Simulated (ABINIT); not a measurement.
# In2Au (Fm-3m) in ABINIT: further runs, part 2 of 2

ABINIT 10.8.3 (patched build).

## (3) Phonons at a zone-boundary q, PBEsol (cell relaxed at zero pressure by an earlier run)

Input file run.abi:

```
# Datasets
ndtset 3

# Pseudopotentials
pp_dirpath "./"
pseudos "Au.upf, In.upf"

# Structure
acell 4.6319725495 4.6319725495 4.6319725495 Angstrom
rprim
     0.0000000000     0.7071067812     0.7071067812
     0.7071067812     0.0000000000     0.7071067812
     0.7071067812     0.7071067812     0.0000000000
ntypat 2
znucl 79 49
natom 3
typat 1 2 2
chkprim 0
chksymtnons 0
tolsym 1.0e-6
xred
            0.0            0.0            0.0
            3/4            3/4            3/4
            1/4            1/4            1/4

# Plane-wave basis
ecut 38.0
ecutsm 0.5

# k points
ngkpt 6 6 6
nshiftk 1
shiftk 0.0 0.0 0.0

# Exchange and correlation
ixc -116133

# Bands and occupations
nband 31
occopt 7
tsmear 0.1 eV

# SCF cycle
nstep 80

# Output
prteig 0
prtebands 0
prtwf 0
prtden 0
prtpot 0

# Dataset 1: ground state
kptopt1 1
tolvrs1 1.0e-15
prtwf1 1
tolwfr1 1.0e-14
nbdbuf1 4
nline1 6

# Dataset 2: atomic displacements at q = 0.5 0.5 0.5
rfphon2 1
rfatpol2 1 3
rfdir2 1 1 1
getwfk2 1
kptopt2 3
nqpt2 1
qpt2 1/2 1/2 1/2
tolvrs2 1.0e-8

# Dataset 3: atomic displacements at q = 0.5 0.0 0.5
rfphon3 1
rfatpol3 1 3
rfdir3 1 1 1
getwfk3 1
kptopt3 3
nqpt3 1
qpt3 1/2 0.0 1/2
tolvrs3 1.0e-8
```

Potentials or basis: PseudoDojo NC SR PBEsol v0.4.1 standard.

The run is started by

```sh
$ mpirun --bind-to none -np 4 abinit run.abi > log 2>&1
```

run.abo:

```text
.Version 10.8.3 of ABINIT
 DATASET    1 : space group Fm -3 m (#225); Bravais cF (face-center cubic)
================================================================================
 Values of the parameters that define the memory need for DATASET  1.
     intxc =       0    ionmov =       0      iscf =       7    lmnmax =       7
     lnmax =       7     mgfft =      50  mpssoang =       4    mqgrid =    3001
     natom =       3  nloc_mem =       1    nspden =       1   nspinor =       1
    nsppol =       1      nsym =      48    n1xccc =    2501    ntypat =       2
    occopt =       7   xclevel =       2
       mpw =        5330          nfft =      125000          nkpt =          16
================================================================================
================================================================================

 DATASET    2 : space group Fm -3 m (#225); Bravais cF (face-center cubic)
================================================================================
 Values of the parameters that define the memory need for DATASET  2 (RF).
     intxc =       0      iscf =       7    lmnmax =       7     lnmax =       7
     mgfft =      50  mpssoang =       4    mqgrid =    3001     natom =       3
  nloc_mem =       1    nspden =       1   nspinor =       1    nsppol =       1
      nsym =      48    n1xccc =    2501    ntypat =       2    occopt =       7
   xclevel =       2
      nfft =      125000          nkpt =         216
================================================================================
================================================================================

 DATASET    3 : space group Fm -3 m (#225); Bravais cF (face-center cubic)
================================================================================
 Values of the parameters that define the memory need for DATASET  3 (RF).
     intxc =       0      iscf =       7    lmnmax =       7     lnmax =       7
     mgfft =      50  mpssoang =       4    mqgrid =    3001     natom =       3
  nloc_mem =       1    nspden =       1   nspinor =       1    nsppol =       1
      nsym =      48    n1xccc =    2501    ntypat =       2    occopt =       7
   xclevel =       2
      nfft =      125000          nkpt =         216
================================================================================
================================================================================

[... 781 lines left out ...]
   if specified in the inputs, asr has been imposed
     j1       j2             matrix element
  dir pert dir pert     real part    imaginary part

   1    1   1    1         0.0613497679        -0.0000000010
   1    1   3    2        -0.0342908029         0.0000000114
   1    1   3    3        -0.0342908029         0.0000000114

   2    1   2    1         0.0612700518        -0.0000000019
[... 23 lines left out ...]
   3    3   1    1        -0.0342908221        -0.0000000105
   3    3   3    2         0.0241316604        -0.0000000177
   3    3   3    3         0.0493830607         0.0000000260

  Phonon wavevector (reduced coordinates) :  0.50000  0.00000  0.50000
 Phonon energies in Hartree :
   2.499794E-04  2.499794E-04  3.473393E-04  3.473393E-04  3.481357E-04
   4.130930E-04  6.026408E-04  6.779471E-04  6.779471E-04
 Phonon frequencies in cm-1    :
   5.486413E+01  5.486413E+01  7.623216E+01  7.623216E+01  7.640695E+01
   9.066344E+01  1.322644E+02  1.487922E+02  1.487922E+02

== END DATASET(S) ==============================================================
================================================================================

 -outvars: echo values of variables after computation  --------
            acell      8.7531595413E+00  8.7531595413E+00  8.7531595413E+00 Bohr
           etotal1    -2.8004547384E+02
           etotal2     4.2397098892E+00
           etotal3     3.7836802863E+00
            fcart1    -1.8126670791E-30 -2.9193718007E-47 -0.0000000000E+00
                       2.2658338488E-31 -6.7975015465E-31 -2.0392504639E-30
                       1.5860836942E-30  6.7975015465E-31  2.0392504639E-30
            fcart2     0.0000000000E+00  0.0000000000E+00  0.0000000000E+00
                       0.0000000000E+00  0.0000000000E+00  0.0000000000E+00
                       0.0000000000E+00  0.0000000000E+00  0.0000000000E+00
            fcart3     0.0000000000E+00  0.0000000000E+00  0.0000000000E+00
                       0.0000000000E+00  0.0000000000E+00  0.0000000000E+00
                       0.0000000000E+00  0.0000000000E+00  0.0000000000E+00
            rprim      0.0000000000E+00  7.0710678120E-01  7.0710678120E-01
                       7.0710678120E-01  0.0000000000E+00  7.0710678120E-01
                       7.0710678120E-01  7.0710678120E-01  0.0000000000E+00
           strten1    -8.6251400525E-06 -8.6251400525E-06 -8.6251400525E-06
                       0.0000000000E+00  0.0000000000E+00  0.0000000000E+00
           strten2     0.0000000000E+00  0.0000000000E+00  0.0000000000E+00
                       0.0000000000E+00  0.0000000000E+00  0.0000000000E+00
           strten3     0.0000000000E+00  0.0000000000E+00  0.0000000000E+00
                       0.0000000000E+00  0.0000000000E+00  0.0000000000E+00
           xangst      0.0000000000E+00  0.0000000000E+00  0.0000000000E+00
                       4.9129488001E+00  4.9129488001E+00  4.9129488001E+00
                       1.6376496000E+00  1.6376496000E+00  1.6376496000E+00
             xred      0.0000000000E+00  0.0000000000E+00  0.0000000000E+00
                       7.5000000000E-01  7.5000000000E-01  7.5000000000E-01
                       2.5000000000E-01  2.5000000000E-01  2.5000000000E-01
 Calculation completed.
```

Results:

```
Free energy              : -7620.4256 eV
Pressure                 : 0.3 GPa
Band gap on the k mesh   : none (metal or under the smearing width)
Highest phonon frequency : 149 cm⁻¹
```

Phonon frequencies in cm⁻¹ (negative: imaginary):
```csv
q point,frequencies
"(0.500, 0.500, 0.500)",34 34 80 104 104 119 125 133 133
"(0.500, 0.000, 0.500)",55 55 76 76 76 91 132 149 149
```

Caveat: the mesh is coarse for a metal's response. Spin-orbit coupling is left out, which matters for the levels of Au.
